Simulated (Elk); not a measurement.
## Core levels of Rb

```yaml
crystal:
  lattice:
    - [-2.95451, 2.95451, 2.73085]
    - [2.95451, -2.95451, 2.73085]
    - [2.95451, 2.95451, -2.73085]
  atoms:
    - { symbol: Rb, position: [0.00000, 0.00000, 0.00000] }
```

Structure from Materials Project entry mp-639755 (possibly hypothetical), not relaxed further.

Computed with DFT, PBE, all-electron APW+lo, Dirac cores, scalar-relativistic bands in Elk 11.2.3 with local patches.

Sampling and basis: a Γ-centred 8×8×8 k mesh, Fermi–Dirac smearing of 0.0272 eV, R·Kmax = 8 on the mean sphere radius, lmax = 10, no spin polarisation; local orbitals for empty d or f shells were added to the species files; no run of a second program bears this one out, and levels, gaps and moments can depend on Elk's basis and start.

Levels are Kohn–Sham eigenvalues in eV below the Fermi level. Cores are solved by the Dirac equation on point nuclei, without Breit or QED terms; the bands are scalar-relativistic. These are initial-state values: measured binding energies are usually larger (except deep s levels of the heaviest atoms), while splittings and shifts carry over better.

Rb (sphere radius 2.60 bohr, 35.37 e inside): 1s 15025.2, 2s 2004.2, 2p1/2 1817.50, 2p3/2 1756.72, 3s 294.91, 3p1/2 228.02, 3p3/2 218.89, 3d3/2 101.88, 3d5/2 100.33

(1) What are the spin–orbit splittings of the core shells of Rb?

Results:

(1) 2p 60.8 eV, 3p 9.1 eV, 3d 1.5 eV.

Timing: the Elk run behind this took 2.9 min (wall time) on one thread of Arm Neoverse N1. Command: `OMP_NUM_THREADS=1 elk`. The host was shared with other jobs.
